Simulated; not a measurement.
**YHSe: distorted cells**

Method: DFT PBEsol, scalar-relativistic, plane waves, PAW.

Plane waves to 420 eV, a k mesh through Γ of 9×9×8 on the computed 3-atom cell and Gaussian smearing (0.02 eV); no spin polarisation.

Reference cell:

```yaml
crystal:
  lattice:
    - [3.84093, 0.00000, 0.00000]
    - [-1.92047, 3.32634, 0.00000]
    - [0.00000, 0.00000, 3.91555]
  atoms:
    - { symbol: Y, position: [0.00000, 0.00000, 0.00000] }
    - { symbol: H, position: [0.33333, 0.66667, 0.00000] }
    - { symbol: Se, position: [0.66667, 0.33333, 0.50000] }
```

Each variant moves atoms of this cell by the vectors given, if any (Å), and then applies a symmetric strain (tensor components, Cartesian axes). The reference cell isn't relaxed at this level. Energies are per atom at zero smearing, counted from the lowest variant. Pressure is positive in compression.

1. strain (xx yy zz yz xz xy, %) 3.55 4.31 0.93 1.06 0.61 0.66; moves: Y1 (-0.304, 0.175, 0.000); H2 (0.185, -0.107, 0.000); Se3 (0.118, -0.068, 0.000)
2. strain (xx yy zz yz xz xy, %) 1.19 1.19 2.69 0.00 0.00 0.00
3. strain (xx yy zz yz xz xy, %) 0.91 0.91 3.91 0.00 0.00 0.00
4. strain (xx yy zz yz xz xy, %) -1.54 -0.04 -1.23 6.00 -3.46 -1.30; moves: Y1 (0.064, 0.037, 0.000); H2 (-0.064, -0.037, 0.000)
5. strain (xx yy zz yz xz xy, %) -0.69 -0.69 -2.20 0.00 0.00 0.00
6. no strain; moves: H2 (-0.157, 0.143, -0.073)
7. strain (xx yy zz yz xz xy, %) -4.45 -4.45 -2.95 0.00 0.00 0.00

```json
{"variant": "1", "ΔE (meV/atom)": "299.7", "P (GPa)": "-0.52", "largest force (eV/Å)": "2.66", "gap on mesh (eV)": "0.73", "space group": "C2"}
{"variant": "2", "ΔE (meV/atom)": "36.0", "P (GPa)": "-6.79", "largest force (eV/Å)": "0.00", "gap on mesh (eV)": "1.55", "space group": "P-6m2"}
{"variant": "3", "ΔE (meV/atom)": "44.3", "P (GPa)": "-7.11", "largest force (eV/Å)": "0.00", "gap on mesh (eV)": "1.71", "space group": "P-6m2"}
{"variant": "4", "ΔE (meV/atom)": "75.6", "P (GPa)": "1.55", "largest force (eV/Å)": "0.53", "gap on mesh (eV)": "1.47", "space group": "C2"}
{"variant": "5", "ΔE (meV/atom)": "?", "P (GPa)": "?", "largest force (eV/Å)": "?", "gap on mesh (eV)": "?", "space group": "?"}
{"variant": "6", "ΔE (meV/atom)": "?", "P (GPa)": "?", "largest force (eV/Å)": "?", "gap on mesh (eV)": "?", "space group": "?"}
{"variant": "7", "ΔE (meV/atom)": "31.9", "P (GPa)": "8.52", "largest force (eV/Å)": "0.00", "gap on mesh (eV)": "1.58", "space group": "P-6m2"}
```

Q: Give the withheld rows.

A:
| variant | ΔE (meV/atom) | P (GPa) | largest force (eV/Å) | gap on mesh (eV) | space group |
| --- | --- | --- | --- | --- | --- |
| 5 | 0.0 | -0.44 | 0.00 | 1.25 | P-6m2 |
| 6 | 43.6 | -2.65 | 1.09 | 1.58 | P1 |

An odd mesh misses points on the zone edge, so a gap read on it can be too wide.

Run times: 7 timed runs behind this (PBEsol single point; inputs of 3 atoms) needed 9.2 to 50 s of wall time each (median 13 s), on one thread (processor not recorded). Launch command: `dft run input.yaml --threads 1 --pin off --max-ram 1331MiB --backend cpu --events-out ev --progress --plain --runs-dir out`. The program was a development build.
